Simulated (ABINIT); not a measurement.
# HfS2 (P-3m1) in ABINIT: notebook, part 2 of 2

ABINIT 10.8.3 (patched build). The steps go on from the part before.

## 5. Single point, PBE

Contents of run.abi:

```
# Pseudopotentials
pp_dirpath "./"
pseudos "Hf.upf, S.upf"

# Structure
acell 6.8779684858 6.8779684858 11.4433545989
rprim
     1.0000000000     0.0000000000     0.0000000000
    -0.5000000000     0.8660254038     0.0000000000
     0.0000000000     0.0000000000     1.0000000000
ntypat 2
znucl 72 16
natom 3
typat 1 2 2
xred
     0.0000000000     0.0000000000     0.0000000000
     0.3333333333     0.6666666667     0.2360479500
     0.6666666667     0.3333333333     0.7639520500

# Plane-wave basis
ecut 789.130201 eV

# k points
kptopt 1
ngkpt 6 6 4
nshiftk 1
shiftk 0.0 0.0 0.0

# Exchange and correlation
ixc 11

# Bands and occupations
nband 16
occopt 3
tsmear 0.05 eV

# SCF cycle
nstep 100
tolvrs 1.0e-10

# Output
iomode 3
prtwf 0
prtden 0
prteig 0
prtebands 0
enunit 1
```

Potentials or basis: PseudoDojo NC SR PBE v0.4.1 standard.

Run with:

```console
$ abinit run.abi > log 2>&1
```

run.abo:

```text
.Version 10.8.3 of ABINIT
 Symmetries : space group P-3 m 1 (#164); Bravais hP (primitive hexag.)
================================================================================
 Values of the parameters that define the memory need of the present run
     intxc =       0    ionmov =       0      iscf =       7    lmnmax =       8
     lnmax =       8     mgfft =      60  mpssoang =       4    mqgrid =    3001
     natom =       3  nloc_mem =       1    nspden =       1   nspinor =       1
    nsppol =       1      nsym =      12    n1xccc =    2501    ntypat =       2
    occopt =       3   xclevel =       2
       mpw =        3516          nfft =       77760          nkpt =          24
================================================================================
================================================================================

--------------------------------------------------------------------------------
------------- Echo of variables that govern the present computation ------------
--------------------------------------------------------------------------------
 -outvars: echo values of preprocessed input variables --------
            acell      6.8779684858E+00  6.8779684858E+00  1.1443354599E+01 Bohr
              amu      1.78490000E+02  3.20660000E+01
             ecut      2.90000000E+01 Hartree
           enunit           1
              ixc          11
         kptrlatt        6    0    0      0    6    0      0    0    4
          kptrlen      4.12678109E+01
            natom           3
[... 179 lines left out ...]
Ewald energy        : -4.65583702363264E+01
psp_core            :  2.04671576840321E+00
local_psp           : -5.99425710823614E+01
non_local_psp       :  5.77739634252514E+00
internal            : -7.86599180912511E+01
'-kT*entropy'       : -1.92701476329237E-08
total_energy        : -7.86599181105212E+01
total_energy_eV     : -2.14044541378263E+03
band_energy         : -1.02172698427731E+01
...

 Cartesian components of stress tensor (hartree/bohr^3)
  sigma(1 1)= -5.30931771E-05  sigma(3 2)=  0.00000000E+00
  sigma(2 2)= -5.30931773E-05  sigma(3 1)=  0.00000000E+00
  sigma(3 3)= -7.58467376E-05  sigma(2 1)=  0.00000000E+00

-Cartesian components of stress tensor (GPa)         [Pressure=  1.7852E+00 GPa]
- sigma(1 1)= -1.56205520E+00  sigma(3 2)=  0.00000000E+00
- sigma(2 2)= -1.56205521E+00  sigma(3 1)=  0.00000000E+00
- sigma(3 3)= -2.23148806E+00  sigma(2 1)=  0.00000000E+00

== END DATASET(S) ==============================================================
================================================================================

 -outvars: echo values of variables after computation  --------
            acell      6.8779684858E+00  6.8779684858E+00  1.1443354599E+01 Bohr
           etotal     -7.8659918111E+01
            fcart     -5.2198460029E-29 -2.7123115454E-28 -2.8912057933E-19
                       2.6099230015E-28  6.3287269392E-28  3.6668689135E-03
                      -2.0879384012E-28 -3.6164153938E-28 -3.6668689135E-03
            rprim      1.0000000000E+00  0.0000000000E+00  0.0000000000E+00
                      -5.0000000000E-01  8.6602540380E-01  0.0000000000E+00
                       0.0000000000E+00  0.0000000000E+00  1.0000000000E+00
           strten     -5.3093177131E-05 -5.3093177286E-05 -7.5846737634E-05
                       0.0000000000E+00  0.0000000000E+00  0.0000000000E+00
           xangst      0.0000000000E+00  0.0000000000E+00  0.0000000000E+00
                       1.0173469168E-16  2.1013610927E+00  1.4294031062E+00
                       1.8198320888E+00  1.0506805463E+00  4.6261593597E+00
             xred      0.0000000000E+00  0.0000000000E+00  0.0000000000E+00
                       3.3333333333E-01  6.6666666667E-01  2.3604795000E-01
                       6.6666666667E-01  3.3333333333E-01  7.6395205000E-01
 Calculation completed.
```

Results:

| Quantity | Value |
| --- | --- |
| Free energy | -2140.4454 eV |
| Pressure | 1.8 GPa |
| Largest force | 0.189 eV/Å |
| Band gap on the k mesh | 1.24 eV, indirect (least direct gap 2.00 eV) |
| Valence electrons inside the program's atomic spheres | Hf 8.33; S 3.95 |

Forces on the atoms (eV/Å):
```
Hf   0.000  0.000  0.000
S    0.000  0.000  0.189
S    0.000  0.000 -0.189
```

Stress tensor (GPa, compression positive):
```
1.56 0.00 0.00
0.00 1.56 0.00
0.00 0.00 2.23
```

Levels at points of the mesh, in eV from the valence-band top:
| k point | band 9 | band 10 | band 11 | band 12 | band 13 | band 14 | band 15 | band 16 |
| --- | --- | --- | --- | --- | --- | --- | --- | --- |
| (0.00, 0.00, 0.00) | -2.71 | -0.02 | 0.00 | 0.00 | 2.08 | 2.08 | 2.76 | 5.57 |
| (0.50, 0.00, 0.00) | -2.40 | -2.34 | -1.70 | -1.19 | 1.38 | 4.12 | 4.13 | 6.42 |
| (0.00, 0.00, 0.50) | -2.68 | -1.55 | -0.09 | -0.09 | 2.05 | 2.05 | 3.01 | 5.94 |
| (0.50, 0.00, 0.50) | -2.50 | -2.23 | -1.02 | -0.86 | 1.24 | 4.11 | 4.17 | 5.92 |

Caveat: spin-orbit coupling is left out, which moves the levels of the heavy elements; this functional lacks dispersion, which binds the layers, so the pressure and a relaxed spacing across them are unreliable.

## 6. Single point, LDA

Contents of run.abi:

```
# Pseudopotentials
pp_dirpath "./"
pseudos "Hf.upf, S.upf"

# Structure
acell 3*1.0 Angstrom
rprim
     3.6396641800     0.0000000000     0.0000000000
    -1.8198320900     3.1520416411     0.0000000000
     0.0000000000     0.0000000000     6.0555624700
ntypat 2
znucl 72 16
natom 3
typat 1 2 2
xred
     0.0000000000     0.0000000000     0.0000000000
     0.3333333333     0.6666666667     0.2360479500
     0.6666666667     0.3333333333     0.7639520500

# Plane-wave basis
ecut 25.0

# k points
kptopt 1
ngkpt 6 6 4
nshiftk 1
shiftk 0.0 0.0 0.0

# Exchange and correlation
ixc 7

# Bands and occupations
nband 16
occopt 3
tsmear 0.05 eV

# SCF cycle
nstep 100
tolvrs 1.0e-10

# Output
iomode 3
prtwf 0
prteig 0
prtebands 0
enunit 2
prtvol 2
prtden 1
prtvha 1
prtvclmb 1
prtpot 1
prtelf 1
```

Potentials or basis: PseudoDojo NC SR LDA v0.4.1 standard.

Run with:

```console
$ abinit run.abi > log 2>&1
```

Results (log left out):

```
Free energy                                           : -2142.5657 eV
Largest force                                         : 0.311 eV/Å
Band gap on the k mesh                                : 1.07 eV, indirect (least direct gap 1.84 eV)
Valence electrons inside the program's atomic spheres : Hf 8.34; S 3.94
```

Forces on the atoms (eV/Å):
```
Hf   0.000  0.000  0.000
S    0.000  0.000 -0.311
S    0.000  0.000  0.311
```

Levels at points of the mesh, in eV from the valence-band top:
| k point | band 10 | band 11 | band 12 | band 13 | band 14 | band 15 |
| --- | --- | --- | --- | --- | --- | --- |
| (0.00, 0.00, 0.00) | -0.04 | 0.00 | 0.00 | 1.91 | 1.91 | 2.57 |
| (0.50, 0.00, 0.00) | -2.40 | -1.75 | -1.21 | 1.22 | 3.93 | 3.93 |
| (0.00, 0.00, 0.50) | -1.65 | -0.09 | -0.09 | 1.88 | 1.88 | 2.83 |
| (0.50, 0.00, 0.50) | -2.28 | -1.03 | -0.87 | 1.07 | 3.92 | 3.97 |

Caveat: the cutoff is too short for stress, so the log's stress isn't used; spin-orbit coupling is left out, which moves the levels of the heavy elements. A k mesh can miss the band edges.

## 7. The runs side by side

```csv
level,potentials or basis,cutoff (eV),gap on the mesh (eV),largest force (eV/Å)
PBE,PseudoDojo NC SR PBE v0.4.1 standard,680,1.24,0.19
PBE,PseudoDojo NC SR PBE v0.4.1 standard,789,1.24,0.19
LDA,PseudoDojo NC SR LDA v0.4.1 standard,680,1.07,0.31
```

Alike in all rows: task single point; no spin polarisation; cell as given; k mesh 6 × 6 × 4; smearing fermi-dirac 0.05 eV.

Caveats: spin-orbit coupling is left out, which moves the levels of the heavy elements; this functional lacks dispersion, which binds the layers, so the pressure and a relaxed spacing across them are unreliable (some runs).

Absolute energies hang on the potentials; compare differences alone.

## 8. How close it comes

Step 2. Against the measured gap of HfS2, 1.96 eV (indirect; quoted in “Stress-Tuned Optical Transitions in Layered 1T-MX2 (M=Hf, Zr, Sn; X=S, Se) Crystals”, 2022, pmc:9565717), the calculated 1.24 eV is off by -0.72 eV. Spin-orbit coupling on Hf is left out. The value is that of PBE on a finite k mesh, which can miss the band edges, without temperature or zero-point motion. Semilocal functionals fall short of measured gaps as a rule. The cell is a database's relaxed one, not the measured one, which moves gaps too.

Step 5. Against the measured gap of HfS2, 1.96 eV (indirect; quoted in “Stress-Tuned Optical Transitions in Layered 1T-MX2 (M= Hf, Zr, Sn; X= S, Se) Crystals”, 2022, arxiv:2210.12074), the calculated 1.24 eV is off by -0.72 eV. Spin-orbit coupling on Hf is left out. The value is that of PBE on a finite k mesh, which can miss the band edges, without temperature or zero-point motion. Semilocal functionals fall short of measured gaps as a rule. The cell is a database's relaxed one, not the measured one, which moves gaps too.
